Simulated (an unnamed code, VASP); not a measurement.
# ZnGeP2: VASP beside the unnamed code

The input INCAR:

```
SYSTEM = ZnGeP2
PREC = Accurate
ENCUT = 520
EDIFF = 1E-6
ISMEAR = 0
SIGMA = 0.01
LREAL = .FALSE.
LASPH = .TRUE.
NELM = 100
ALGO = Normal
ISIF = 2
LWAVE = .FALSE.
LCHARG = .FALSE.
GGA = PS
NBANDS = 26
```

Contents of KPOINTS:

```
Automatic mesh
0
G
  5 5 3
  0 0 0
```

File POSCAR:

```
ZnGeP2
1.0
    3.8469490000      0.0000000000      0.0000000000
    0.0000000000      3.8469490000      0.0000000000
    0.0000000000      0.0000000000      5.5159710000
Zn Ge P
1 1 2
Direct
    0.0000000000      0.0000000000      0.0000000000
    0.5000000000      0.5000000000      0.5000000000
    0.0000000000      0.5000000000      0.2462100000
    0.5000000000      0.0000000000      0.7537900000
```

Input for the unnamed code:

```yaml
crystal:
  lattice:
    - [3.846949, 0.0, 0.0]
    - [0.0, 3.846949, 0.0]
    - [0.0, 0.0, 5.515971]
  atoms:
    - { symbol: Zn, position: [0.0, 0.0, 0.0] }
    - { symbol: Ge, position: [0.5, 0.5, 0.5] }
    - { symbol: P, position: [0.0, 0.5, 0.24621000001631624] }
    - { symbol: P, position: [0.5, 0.0, 0.7537899999836837] }
kpoints:
  mp_grid:
    grid: [5, 5, 3]
hamiltonian:
  xc: pbesol
  pseudopotentials:
    kind: paw
scf:
  occupations:
    method: fixed
output:
  write_density: true
  write_potential: true
  volumetric_format: [xsf, npy]
  stress: true
```

Measurements of this composition are mostly on another form, of space group No. 122.

Alike in both runs: task single point; functional PBEsol; k mesh 5 × 5 × 3; no spin polarisation.

|  | VASP | unnamed code |
| --- | --- | --- |
| version | VASP 6.6.1 | unnamed code |
| potentials or method | VASP PAW PBE potentials, release 64 (Zn, Ge_d, P) | plane waves, PAW |
| plane-wave cutoff (eV) | 520 | 420 |
| occupations | gaussian, width 0.01 eV | fixed |
| valence electrons in the cell | 36 | 36 |

VASP gave:

* gap on the k mesh at the Fermi level (eV): 0.18
* pressure (GPa): -2.8
* largest component of the traceless stress (GPa): 0.24

Task: Which values does the unnamed code return?

Result: gap on the k mesh at the Fermi level (eV): 0.17; pressure (GPa): -2.8; largest component of the traceless stress (GPa): 0.24.

Caveats: the PAW data sets were made with another functional, which shifts forces and pressure a little (VASP); an odd mesh through Γ misses points on the zone boundary, where band edges often lie. Expect the measured gap to be larger: semilocal functionals such as PBEsol lack the derivative discontinuity.

How long it took:

- unnamed code: 3 s of wall time on 1 thread of an Arm Neoverse V2.

Each run was timed once on a host shared with other jobs, which can slow it. A run may also have computed things that aren't shown. The unnamed code was a development build. These times show the scale of the cost.
